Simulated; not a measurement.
Level of theory: DFT PBE, scalar-relativistic, plane waves, PAW. Settings: cutoff 420 eV, Γ-centred meshes spaced at most about 0.3 Å⁻¹ (2π included), Gaussian smearing. No spin polarisation in the final relaxations.

Temperature and zero-point effects are left out.

Two relaxed structures of MgO2:

A. Space group P4/nmm (No. 129), tetragonal, a = 4.057 Å, c = 4.955 Å. Mg is surrounded by 4 O at 2.09 Å and 4 O at 2.28 Å; around O lie 1 O at 1.56 Å, 2 Mg at 2.09 Å and 2 Mg at 2.28 Å.

B. Space group Pa-3 (No. 205), cubic, a = 4.895 Å. Mg has 6 O at 2.11 Å; O has 1 O at 1.50 Å and 3 Mg at 2.11 Å.

Task: Which would you expect to be lower, and how large is the difference?

Result: B is lower, by 0.33 eV/atom. A has space group P4/nmm (No. 129), 13.6 Å³/atom and a gap of 1.78 eV on its mesh; B has the pyrite type, space group Pa-3 (No. 205), 9.8 Å³/atom and a gap of 3.87 eV. Counting O atoms around Mg (those within 1.25 times the shortest such distance or 1.15 times the sum of covalent radii), A has Mg 8 and B has Mg 6. A and B both hold O–O pairs. Origin: A was invented; B is a Materials Project cell, relaxed.

No dispersion correction is applied, so the spacing and binding between layers, chains or molecules are poorly described (P4/nmm), and this can change margins and order among such cells. Kohn–Sham gaps at this level usually fall short of measured ones. Cells relaxed within their symmetry can be saddle points.

The pyrite-type cell is favoured by 0.33 eV/atom, in line with its being the known structure of magnesium peroxide. Both cells are best read as Mg²⁺ with O₂²⁻, whose filled π* levels leave a single O–O bond, so the preference concerns how the ions pack rather than a change of oxidation state.

Small Mg²⁺ suits six equal contacts at 2.11 Å. In A the count of eight flatters the bonding, since four of the contacts are stretched to 2.28 Å, and the cell is still much the less dense. Poorer electrostatic stabilisation is probably one source of its higher energy, alongside any dispersion attraction missing from the more open cell. The longer O–O bond, 1.56 against 1.50 Å, also suggests a strained peroxide unit. Such stretching lowers the empty σ* level, which probably contributes to A's smaller gap.

The comparison ranks two arrangements of the peroxide only; it does not show that either resists decomposition into MgO and oxygen.

Timing: of two of the runs behind this (PBE cell relaxation; inputs of 6 to 12 atoms), the shorter took 67 s of wall time and the longer 4.8 min, on one thread of Intel Xeon at 2.5 GHz (Skylake/Cascade Lake). Launch command: `dft run input.yaml --threads 1 --pin off --max-ram 2560MiB --backend cpu --events-out ev --progress --plain --runs-dir out`. The hosts were shared, and the program was a development build.
